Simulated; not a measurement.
**WN2: response to strain**

Aim: deform WN2 (zz strain of -2 %) and compute stress, forces and field gradients with LAPW and PAW.

Computed with an electronic-structure code (DFT LDA, scalar-relativistic, unless a step's input says otherwise).

7 further runs of the same task are left out: 7 that didn't finish. Runs told in other sessions of the task aren't counted.

## (1) The structure to begin with

The structure is trigonal, space group R-3m (No. 166). Conventional cell: a = 2.890 Å, b = 2.890 Å, c = 16.400 Å, α = 90.00°, β = 90.00°, γ = 120.00°. W (site symmetry -3m) is surrounded by 6 W at 2.89 Å and 8 N at 2.90 to 3.06 Å. N (site symmetry 3m) is surrounded by 3 N at 1.70 Å.

Structure file:

```
W N
1.0
     1.44500    0.83427    5.46667
    -1.44500    0.83427    5.46667
     0.00000   -1.66854    5.46667
W N
1 2
Direct
  0.00000 0.00000 0.00000
  0.17700 0.17700 0.17700
  0.82300 0.82300 0.82300
```

Atoms are numbered in the order of the input: W1, N2, N3.

## (2) The deformed structure

Space group R-3m before, R-3m after.

## (3) All-electron LAPW

input.yaml

```yaml
crystal:
  lattice:
    - [1.4449992602, 0.8342707119, 5.3573366]
    - [-1.4449992602, 0.8342707119, 5.3573366]
    - [0.0, -1.6685414237, 5.3573366]
  atoms:
    - { symbol: W, position: [0.0, 0.0, 0.0] }
    - { symbol: "N", position: [0.177, 0.177, 0.177] }
    - { symbol: "N", position: [0.823, 0.823, 0.823] }
kpoints:
  mp_grid: { grid: [16, 16, 16] }
  band_path:
    path:
      - [0.0, 0.0, 0.0]
      - [0.5, 0.5, 0.5]
      - [0.8171665035, 0.1828334965, 0.5]
      - [0.5, -0.1828334965, 0.1828334965]
      - [0.5, 0.0, 0.0]
      - [0.0, 0.0, 0.0]
      - [0.3414167483, -0.3414167483, 0.0]
      - [0.6585832517, 0.0, 0.3414167483]
      - [0.5, 0.0, 0.5]
    npoints: 5
scf:
  occupations: { method: fermi_dirac, width: 0.08 }
hamiltonian:
  xc: lda
  pseudopotentials: { kind: all_electron, lapw: { basis_error: 0.0005 } }
output:
  forces: true
  stress: true
  eigenvalues: true
```

Run with:

```
$ dft run input.yaml --threads 1 --pin off --max-ram 4096MiB --backend cpu --events-out ev --progress --plain --runs-dir out
```

Standard output:

```text
LAPW: plane waves up to 11.034 Å⁻¹, error target 5.0e-4 eV per atom; small_component_spin mean_spin; N in spheres of 0.851 Å, 7 of its electrons in bands, Dirac shells []; W in spheres of 1.173 Å, 46 of its electrons in bands, Dirac shells []
Engine: dft
Pseudopotentials: kind: all_electron
Pseudopotential: W, LAPW, valence charge 46, Koelling and Harmon's equation, gaussian nucleus
Pseudopotential: N, LAPW, valence charge 7, Koelling and Harmon's equation, gaussian nucleus
Functional definition: SPW92
  exchange = slater_x
  correlation = pw_c
Crystal: 3 atoms, lattice volume = 38.750 Å³
Basis set: ecut = 463.83213361579004 eV, 859 PW (Γ), FFT grids on a1−a3, a2−a3, a3, exchange–correlation at level 2
Bands: 36, of which v1, the nominal top of the filled ones, is band 30 counted from 1 (29 counted from 0)
Symmetry: 12 space group operations
Space group: R-3m (ITA 166), of the structure as read, at distance tolerance 3.4e-5 Å
k-points: 417 of 4096
Non-local potential: W, projectors of the file, none
Non-local potential: N, projectors of the file, none
Initial density: superposition of atomic densities (chi_scale 0.1, normalization cell, long waves kept (reshape's long-wave potential 0.30 eV rms))
Initial wavefunctions: plane waves of lowest kinetic energy (no species holds an atomic orbital)
Functional: x = slater, c = lda
iter 1 solved again at ethr=2.54e-3 eV; its pass at ethr=1.00e-1 eV (dr2=1.53e0 eV) is discarded
SCF iter   1: F=—  HF=-441899.679717 eV  |F-HF|=—  |Δ(HF+E_count)|=         —  Δρ=6.10e-2  dr2=1.53e0  ethr=2.54e-3  ⟨swp⟩=2.0  Hψ=93624  notcnv=0
preconditioner: auto → LDOS  [metal: Δε(μ)=0.003 eV  Ē_g=19.232 eV  σ=0.080 eV  W_gap=0.01  n_scr=16 (ndim 8)  ℏωp=32.7 eV  f_vac=0.018  D(μ)=2.27/eV (n_scr^D=28)  β→1.0]
iter 2 solved again at ethr=2.51e-4 eV; its pass at ethr=2.54e-3 eV (dr2=1.50e-1 eV) is discarded
SCF iter   2: F=—  HF=-441899.161731 eV  |F-HF|=—  |Δ(HF+E_count)|=   5.18e-1  Δρ=2.56e-2  dr2=1.51e-1  ethr=2.51e-4  ⟨swp⟩=2.0  Hψ=78219  notcnv=0
SCF iter   3: F=—  HF=-441899.081938 eV  |F-HF|=—  |Δ(HF+E_count)|=   7.98e-2  Δρ=5.60e-3  dr2=1.35e-2  ethr=2.51e-4  ⟨swp⟩=3.0  Hψ=47624  notcnv=0
SCF iter   4: F=—  HF=-441899.067728 eV  |F-HF|=—  |Δ(HF+E_count)|=         —  Δρ=2.04e-3  dr2=2.12e-3  ethr=2.26e-5  ⟨swp⟩=2.1  Hψ=43431  notcnv=0
the basis was enlarged: its passes take 292.3 KiB over the memory plan, 1 of 1 planned eigensolver slots
SCF iter   5: F=—  HF=-441899.062847 eV  |F-HF|=—  |Δ(HF+E_count)|=   4.88e-3  Δρ=5.95e-4  dr2=1.60e-4  ethr=3.54e-6  ⟨swp⟩=2.3  Hψ=43457  notcnv=0
SCF iter   6: F=—  HF=-441899.062626 eV  |F-HF|=—  |Δ(HF+E_count)|=   2.21e-4  Δρ=1.12e-4  dr2=5.19e-6  ethr=2.67e-7  ⟨swp⟩=2.0  Hψ=43184  notcnv=0
SCF iter   7: F=-441899.062621 eV  HF=-441899.062621 eV  |F-HF|=5.76e-8  |Δ(HF+E_count)|=   5.31e-6  Δρ=1.94e-5  dr2=9.25e-8  ethr=8.65e-9  ⟨swp⟩=2.3  Hψ=43423  notcnv=0
SCF 1 converged in 7 iterations: F = -441899.062621 eV  dr2 = 9.25e-8
NSCF: frozen V_eff on 41 k-points
SCF converged after 7 iterations
Free energy (F): -441899.062621 eV
Harris-Foulkes:  -441899.062621 eV  (|F-HF|=5.76e-8)
Internal energy: -441899.013972 eV  (E = F + TS)
E sigma→0 (E₀):  -441899.038296 eV
Entropy (-TS):   -0.048649 eV (-16.216 meV/atom)
Fermi energy:    14.567547 eV
--- Per-component energies (eV) ---
  E_band       = -7476.404487
  E_kinetic    = 494385.578388
  E_xc         = -8917.185329
  E_electrostatic = -927367.407031  (all electrons and nuclei)
  E_smearing   = -0.048649  (= −TS)
  E_closure    = 0.000000  (closes the sum)
  E_atoms      = -441876.580148  (free atoms, spherical and without spin; not in F)
  Σ components = -441899.062621   (vs F -441899.062621, Δ=0.00e0)
  Basis errors (estimates in eV, not in F): energy 2.2e-4 per atom: plane waves 2.0e-4 (1.2e-4 summed), levels above the bands 2.1e-26, relativity 1.2e-8, radial functions 2.0e-5, core shells 2.0e-10; eigenvalues (radial functions only) 1.1e-6; not estimated: angular momenta, meshes, grids; target (lapw.basis_error) 5.0e-4; muffin-tin radii N 0.851 Å, W 1.173 Å
--- Forces (eV/Å), atoms counted from 1 ---
  atom   1  W     -0.00000000     0.00000000     0.00000000
  atom   2  N     -0.00000000     0.00000000     0.18042926
  atom   3  N      0.00000000    -0.00000000    -0.18042926
  max |Σ_I F_I| component: 4.63e-18 eV/Å
--- Stress (GPa, compression-positive) ---
      -28.879087       0.000000      -0.000000
        0.000000     -28.879087       0.000000
       -0.000000       0.000000     -24.313946
  P = ⅓ Tr σ = -27.3574 GPa (-273.574 kbar)
--- Band table (eV; the first three rows and the last of 417) ---
  k-point 0: bands = ["-548.4529", "-403.0254", "-402.9170", "-402.9170", "-361.5224", "-361.5222", "-218.6061", "-218.5847", "-218.5847", "-218.4909", "-218.4909", "-59.7901", "-24.2430", "-23.4191", "-23.4191", "-14.2106", "-14.1786", "-14.1786", "-14.1382", "-14.1382", "-14.0519", "-14.0145", "-5.5274", "6.4616", "8.2770", "9.1926", "9.1926", "10.2422", "13.6509", "14.2936", "14.2936", "16.4681", "16.6701", "16.6701", "16.8960", "16.8960"]
  k-point 1: bands = ["-548.4529", "-403.0254", "-402.9170", "-402.9170", "-361.5224", "-361.5222", "-218.6061", "-218.5847", "-218.5847", "-218.4909", "-218.4909", "-59.7880", "-24.2391", "-23.4485", "-23.4259", "-14.2102", "-14.1794", "-14.1788", "-14.1382", "-14.1378", "-14.0510", "-14.0156", "-5.4615", "6.3815", "8.4176", "8.4988", "9.0997", "10.9982", "13.7072", "14.1706", "14.4200", "16.2100", "16.6049", "16.7835", "16.8252", "16.9052"]
  k-point 2: bands = ["-548.4529", "-403.0254", "-402.9170", "-402.9170", "-361.5224", "-361.5222", "-218.6061", "-218.5847", "-218.5847", "-218.4909", "-218.4909", "-59.7818", "-24.2281", "-23.5317", "-23.4454", "-14.2091", "-14.1814", "-14.1793", "-14.1382", "-14.1367", "-14.0485", "-14.0189", "-5.2647", "5.9433", "7.7748", "8.8522", "8.9105", "11.9737", "13.8119", "13.9171", "14.7941", "15.6684", "16.0980", "16.7303", "17.0217", "17.2930"]
  k-point 416: bands = ["-548.4529", "-403.0254", "-402.9170", "-402.9170", "-361.5224", "-361.5222", "-218.6061", "-218.5847", "-218.5847", "-218.4909", "-218.4909", "-59.7901", "-24.2438", "-23.4191", "-23.4191", "-14.2106", "-14.1786", "-14.1786", "-14.1382", "-14.1382", "-14.0519", "-14.0145", "-5.4749", "5.5326", "9.2110", "9.2110", "9.2938", "10.0275", "14.2436", "14.2436", "14.7612", "16.4246", "16.7100", "16.7100", "16.8506", "16.8506"]
```

It took 3.7 min on 1 thread of Arm Neoverse V2, shared host; peak memory 2.2 GiB.

Result: pressure -27.36 GPa; no gap; largest force 0.180 eV/Å.

## (4) Frozen-core PAW

input.yaml

```yaml
crystal:
  lattice:
    - [1.4449992602, 0.8342707119, 5.3573366]
    - [-1.4449992602, 0.8342707119, 5.3573366]
    - [0.0, -1.6685414237, 5.3573366]
  atoms:
    - { symbol: W, position: [0.0, 0.0, 0.0] }
    - { symbol: "N", position: [0.177, 0.177, 0.177] }
    - { symbol: "N", position: [0.823, 0.823, 0.823] }
kpoints:
  mp_grid: { grid: [16, 16, 16] }
scf:
  occupations: { method: fermi_dirac, width: 0.08 }
hamiltonian:
  xc: lda
  pseudopotentials: { kind: paw }
output:
  forces: true
  stress: true
  eigenvalues: true
  efg: { contact_densities: true }
```

Run with:

```
$ dft run input.yaml --threads 1 --pin off --max-ram 4096MiB --backend cpu --events-out ev --progress --plain --runs-dir out
```

Standard output:

```text
basis.fft_grid_basis auto: the FFT boxes are laid along the combinations [[1, 0, -1], [0, 1, -1], [0, 0, 1]] of the cell's own vectors, 2.890, 2.890 and 5.611 Å long. The dense box has 20×20×40 points. Along the cell's own vectors, as sized, it would have 40×40×40, 4.00 times as many. Of the 12 symmetry operations that the crystal satisfies within crystal.symmetry.tolerance (time reversal apart; of a slab, those that keep its plane) the dense box along the cell's own vectors carries 12, and the one as laid loses 8 of those. basis.fft_grid_basis: typed keeps the cell's own vectors: state it where this run's energies or levels are differenced outside the engine with another run's, or held beside a run that keeps those vectors.
W: output.efg is read without spin–orbit coupling, which moves field gradients at and beside such atoms by some per cent and up to a factor of two; PAW files take it under magnetization.noncollinear and magnetization.spin_orbit
[... 1 set-up line as earlier in the session ...]
Pseudopotentials: kind: paw
Pseudopotential: W, paw, valence charge 14, recommended cutoff 420 eV (normal)
Pseudopotential: N, paw, valence charge 5, recommended cutoff 420 eV (normal)
[... 3 set-up lines as earlier in the session ...]
Crystal: 3 atoms, lattice volume = 38.750 Å³
Basis set: ecut = 420 eV, 773 PW (Γ), FFT grids on a1−a3, a2−a3, a3
Bands: 16, of which v1, the nominal top of the filled ones, is band 12 counted from 1 (11 counted from 0)
[... 2 set-up lines as earlier in the session ...]
k-points: 417 of 4096
Non-local potential: W, projectors of the file, l = 0: 3, l = 1: 2, l = 2: 2, l = 3: 1
Non-local potential: N, projectors of the file, l = 0: 2, l = 1: 2, l = 2: 1
PAW form: soft (Blöchl's): semilocal exchange-correlation on the pseudo side does not see the compensation charge
PAW frozen core: W, regenerated for the run's functional, and the local potential with it (the file was generated under x = pbe(κ = 0.804, μ = 0.2195149727645171), c = pbe(β = 0.06672455060314922))
PAW frozen core: N, regenerated for the run's functional, and the local potential with it (the file was generated under x = pbe(κ = 0.804, μ = 0.2195149727645171), c = pbe(β = 0.06672455060314922))
PAW one-centre angular grid: W, 590 points (default); XC on 64 Gauss nodes
PAW one-centre angular grid: N, 110 points (default); XC on 64 Gauss nodes
Initial density: superposition of atomic densities (neutral atoms: chi_scale 0, normalization atom), corrected by the library's trained network
Initial wavefunctions: pseudopotential atomic-orbital guess
[... 1 set-up line as earlier in the session ...]
SCF iter   1: F=—  HF=-10869.132170 eV  |F-HF|=—  |Δ(HF+E_count)|=         —  Δρ=1.45e-2  dr2=8.83e-2  ethr=1.77e-3  ⟨swp⟩=5.1  Hψ=28927  notcnv=0
preconditioner: auto → none  [metal: Δε(μ)=0.008 eV  Ē_g=8.056 eV  σ=0.080 eV  W_gap=0.02  n_scr=4 (ndim 8)  ℏωp=23.9 eV  f_vac=0.000  D(μ)=2.34/eV (n_scr^D=28)  sad-step TF]
SCF iter   2: F=—  HF=-10869.123982 eV  |F-HF|=—  |Δ(HF+E_count)|=   8.19e-3  Δρ=7.35e-3  dr2=3.33e-2  ethr=3.68e-4  ⟨swp⟩=1.0  Hψ=10008  notcnv=0
SCF iter   3: F=—  HF=-10869.120293 eV  |F-HF|=—  |Δ(HF+E_count)|=   3.69e-3  Δρ=1.07e-3  dr2=2.01e-4  ethr=1.39e-4  ⟨swp⟩=1.0  Hψ=6692  notcnv=0
SCF iter   4: F=—  HF=-10869.120257 eV  |F-HF|=—  |Δ(HF+E_count)|=   3.62e-5  Δρ=3.19e-4  dr2=7.88e-5  ethr=8.36e-7  ⟨swp⟩=2.1  Hψ=9356  notcnv=0
SCF iter   5: F=—  HF=-10869.120250 eV  |F-HF|=—  |Δ(HF+E_count)|=   7.75e-6  Δρ=3.54e-5  dr2=3.81e-7  ethr=3.28e-7  ⟨swp⟩=1.0  Hψ=6685  notcnv=0
SCF iter   6: F=-10869.120249 eV  HF=-10869.120249 eV  |F-HF|=7.19e-10  |Δ(HF+E_count)|=   1.37e-7  Δρ=8.74e-6  dr2=9.87e-9  ethr=4.17e-10  ⟨swp⟩=5.9  Hψ=30140  notcnv=0
SCF 1 converged in 6 iterations: F = -10869.120249 eV  dr2 = 9.87e-9
SCF converged after 6 iterations
Free energy (F): -10869.120249 eV
Harris-Foulkes:  -10869.120249 eV  (|F-HF|=7.19e-10)
Internal energy: -10869.071607 eV  (E = F + TS)
E sigma→0 (E₀):  -10869.095928 eV
Entropy (-TS):   -0.048643 eV (-16.214 meV/atom)
Fermi energy:    11.823790 eV
--- Per-component energies (eV) ---
  E_band       = -198.286868
  E_kinetic    = 684.717060
  E_local      = -1227.822750  (includes V_loc(G=0)·N_el)
  E_nonlocal   = 104.288501
  E_hartree    = 392.785790
  E_xc         = -375.411984
  E_vxc        = -379.771388  (∫ρ·V_xc dr)
  E_paw        = -8541.243730  (= ΣΔE_a)
  E_vpaw       = -165.269294  (= ΣTr[D̂ρ^β])
  E_aug_tail   = 0.000091  (compensation charges beyond the density's cutoff)
  E_ewald      = -1906.827826
  E_core_change = 0.443241  (= ΣΔE_core)
  E_smearing   = -0.048643  (= −TS)
  E_closure    = -0.000000  (closes the sum)
  Σ components = -10869.120249   (vs F -10869.120249, Δ=0.00e0)
--- Forces (eV/Å), atoms counted from 1 ---
  atom   1  W     -0.00000000    -0.00000000     0.00000000
  atom   2  N     -0.00000000     0.00000000     0.17916614
  atom   3  N      0.00000000    -0.00000000    -0.17916614
  max |Σ_I F_I| component: 7.40e-17 eV/Å
--- Stress (GPa, compression-positive) ---
      -28.921693       0.000000      -0.000000
        0.000000     -28.921693       0.000000
       -0.000000       0.000000     -24.340268
  P = ⅓ Tr σ = -27.3946 GPa (-273.946 kbar)
--- PAW observables at the nuclei: V_zz in 10²¹ V/m², potentials from the cell's mean, atoms counted from 1 ---
  atom   1  W  V_zz =   +56.593497   η = 0.0000   by run symmetry: allowed
            electrostatic potential = -14806.630974 V   contact ρ = 8788716.517684 e/Å³
  atom   2  N  V_zz =    -6.896265   η = 0.0000   by run symmetry: allowed
            electrostatic potential = -517.901853 V   contact ρ = 1403.792266 e/Å³
  atom   3  N  V_zz =    -6.896265   η = 0.0000   by run symmetry: allowed
            electrostatic potential = -517.901853 V   contact ρ = 1403.792266 e/Å³
--- Band table (eV; the first three rows and the last of 417) ---
  k-point 0: bands = ["-62.5605", "-27.0070", "-26.1682", "-26.1682", "-8.2745", "3.7188", "5.5363", "6.4530", "6.4530", "7.4937", "10.9047", "11.5543", "11.5543", "13.7220", "13.9331", "13.9331"]
  k-point 1: bands = ["-62.5583", "-27.0031", "-26.1977", "-26.1751", "-8.2085", "3.6389", "5.6766", "5.7577", "6.3603", "8.2515", "10.9611", "11.4313", "11.6806", "13.4665", "13.8571", "14.0416"]
  k-point 2: bands = ["-62.5521", "-26.9920", "-26.2810", "-26.1946", "-8.0116", "3.2016", "5.0331", "6.1129", "6.1693", "9.2274", "11.0694", "11.1740", "12.0546", "12.9242", "13.3526", "13.9825"]
  k-point 416: bands = ["-62.5605", "-27.0078", "-26.1682", "-26.1682", "-8.2222", "2.7914", "6.4723", "6.4723", "6.5504", "7.2806", "11.5044", "11.5044", "12.0185", "13.6758", "13.9705", "13.9705"]
```

It took 12 s on 1 thread of Arm Neoverse V2, shared host; peak memory 0.49 GiB.

In short: pressure -27.39 GPa; no gap; largest force 0.179 eV/Å; Vzz W1 56.6 (η = 0.00), N2 -6.90 (η = 0.00) (10²¹ V/m²).

## (5) Side by side

Stress (GPa, compression positive):

| method | xx | yy | zz | yz | xz | xy |
| --- | --- | --- | --- | --- | --- | --- |
| LAPW | -28.88 | -28.88 | -24.31 | 0.00 | 0.00 | 0.00 |
| PAW | -28.92 | -28.92 | -24.34 | 0.00 | 0.00 | 0.00 |

Forces (eV/Å):

| atom | LAPW x | LAPW y | LAPW z | PAW x | PAW y | PAW z |
| --- | --- | --- | --- | --- | --- | --- |
| W1 | 0.000 | 0.000 | 0.000 | 0.000 | 0.000 | 0.000 |
| N2 | 0.000 | 0.000 | 0.180 | 0.000 | 0.000 | 0.179 |
| N3 | 0.000 | 0.000 | -0.180 | 0.000 | 0.000 | -0.179 |

| method | pressure (GPa) | largest force (eV/Å) | Vzz W1 (10²¹ V/m²) | Vzz N2 (10²¹ V/m²) | SCF cycles, by the record's count |
| --- | --- | --- | --- | --- | --- |
| LAPW | -27.36 | 0.180 | – | – | 7 |
| PAW | -27.39 | 0.179 | 56.59 | -6.90 | 6 |

## (6) Summary of results

```
                                 quantity                        value
                                 pressure  LAPW -27.36, PAW -27.39 GPa
largest shear or deviatoric stress (LAPW)                     3.04 GPa
```

In words: The largest part of the stress beyond the pressure is 3.04 GPa in size, in the zz component; the atoms are carried along and not relaxed. No run of the undeformed cell stands beside it, so pressure and stress hold what the given cell had before the change, as far as its symmetry allows. PAW: stress within 0.05 GPa of LAPW, forces within 2 meV/Å. Spin-orbit coupling is left out, though the cell holds W; in elements this heavy it can shift bands and gaps by tenths of an eV.
